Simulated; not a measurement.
All cells below were computed with r2SCAN (plane-wave PAW, no spin polarisation, atoms fixed as given).

Task: Rank them by the largest positive Bader charge, smallest first.
A.
GeSe (500 eV, 6×7×3 mesh on the cell that ran, as a rule the primitive one, fermi-dirac 0.0131 eV)
```
Ge Se
1.0
     4.38833    0.00000    0.00000
     0.00000    3.82726    0.00000
     0.00000    0.00000   10.81052
Ge Se
4 4
Direct
  0.10600 0.25000 0.87900
  0.39400 0.25000 0.37900
  0.60600 0.75000 0.62100
  0.89400 0.75000 0.12100
  0.50300 0.25000 0.14800
  0.99700 0.25000 0.64800
  0.00300 0.75000 0.35200
  0.49700 0.75000 0.85200
```
B.
ScPt3 (500 eV, 7×7×7 mesh on the cell that ran, as a rule the primitive one, tetrahedron)
```cif
data_structure
_symmetry_space_group_name_H-M 'Pm-3m'
_symmetry_Int_Tables_number 221
_cell_length_a 3.9235
_cell_length_b 3.9235
_cell_length_c 3.9235
_cell_angle_alpha 90.000
_cell_angle_beta 90.000
_cell_angle_gamma 90.000
_cell_volume 60.40
loop_
_atom_site_label
_atom_site_type_symbol
_atom_site_symmetry_multiplicity
_atom_site_Wyckoff_symbol
_atom_site_fract_x
_atom_site_fract_y
_atom_site_fract_z
_atom_site_occupancy
Sc1 Sc 1 a 0.00000 0.00000 0.00000 1
Pt1 Pt 3 c 0.00000 0.50000 0.50000 1
```
C.
LaIn3 (500 eV, 7×7×7 mesh on the cell that ran, as a rule the primitive one, gaussian 0.1823 eV)
Space group Pm-3m (No. 221). a = 4.760 Å, b = 4.760 Å, c = 4.760 Å, α = 90.00°, β = 90.00°, γ = 90.00°
```csv
atom,site,symmetry,x,y,z
In,3c,4/mm.m,0.0000,0.5000,0.5000
La,1a,m-3m,0.0000,0.0000,0.0000
```

Result: A (+0.69 e), C (+1.23 e), B (+1.69 e).

Origins: LaIn3, a known structure type with other elements, at an estimated volume; GeSe, a database entry at a rescaled volume; ScPt3, a database entry at a rescaled volume. Caveats for one or more cells: wide smearing; empty levels are not fully converged.

Run times: 3 timed runs behind this (inputs of 4 to 8 atoms) took 17 to 86 s of wall time each, on one thread (processor not recorded). The program was a development build.
